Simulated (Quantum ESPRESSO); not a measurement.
## AlAs: equation of state with LDA

The system is AlAs.

```xyz
2
Lattice="0.0000 2.6485 2.6485 2.6485 0.0000 2.6485 2.6485 2.6485 0.0000" Properties=species:S:1:pos:R:3 pbc="T T T"
As    0.0000    0.0000    0.0000
Al    2.6485    2.6485    2.6485
```

Measurements of this composition are mostly on another form, of space group No. 216.

```yaml
Program: Quantum ESPRESSO 7.5
Task: equation of state
Functional: LDA
Potentials_or_basis: GBRV 1.5 LDA
Cutoff: 612 eV
Density_cutoff: 4898 eV
k_mesh: 9 × 9 × 9
Occupations: fermi-dirac, width 0.05 eV
Spin: no spin polarisation
```

```json
{"Equilibrium volume": "17.75 Å³/atom", "Bulk modulus": "92 GPa", "Pressure derivative of the bulk modulus": "4.6"}
```

Energy against volume, from the lowest point:
```
volume (Å³/atom)  energy (meV/atom)
          17.462               1.22
          17.834               0.00
          18.206               3.11
          18.577              10.11
          18.949              20.52
          19.320              33.99
          19.692              50.18
```

All runs of the series together: 31 s on 2 threads of Intel(R) Xeon(R) 6975P-C (Granite Rapids) (shared host).
